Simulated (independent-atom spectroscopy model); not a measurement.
X-ray fluorescence of Ca₂Cu₆P₅

Material: Ca₂Cu₆P₅, density 5.262 g/cm³ (from a DFT-relaxed cell). Simulated primary fluorescence of a thick homogeneous sample (Sherman equation, xraylib cascade cross sections); no secondary enhancement or detector response. Only a fixed set of main lines is modelled (Kα, Kβ; from Sc Lℓ, Lη, Lα, Lβ1-4,6,15, Lγ1-3; from Gd Mα and Mβ, which are rough), and Siegbahn partners within 80 eV are merged at their weighted mean. Lines under 1 keV or 0.3 % are left out.

Conditions: 30 keV photons, incidence 30°, take-off 60° from the surface.

```csv
energy (keV),assignment,relative intensity,depth (μm)
3.690,"Ca Kα1,2",0.53,3.6
8.041,"Cu Kα1,2",100.0,19
8.905,"Cu Kβ1,3",16.9,24
```

The depth is the 1/e sampling depth of each line in this geometry.

Q: How do the shares of the listed intensity compare with the atomic fractions?

A: Cu: 99.5 % of the intensity, 46.2 % of the atoms; Ca: 0.5 % of the intensity, 15.4 % of the atoms. Excitation, fluorescence yield and absorption in the matrix differ from line to line. No peak is listed for P (not excited, outside the range or under the cut).
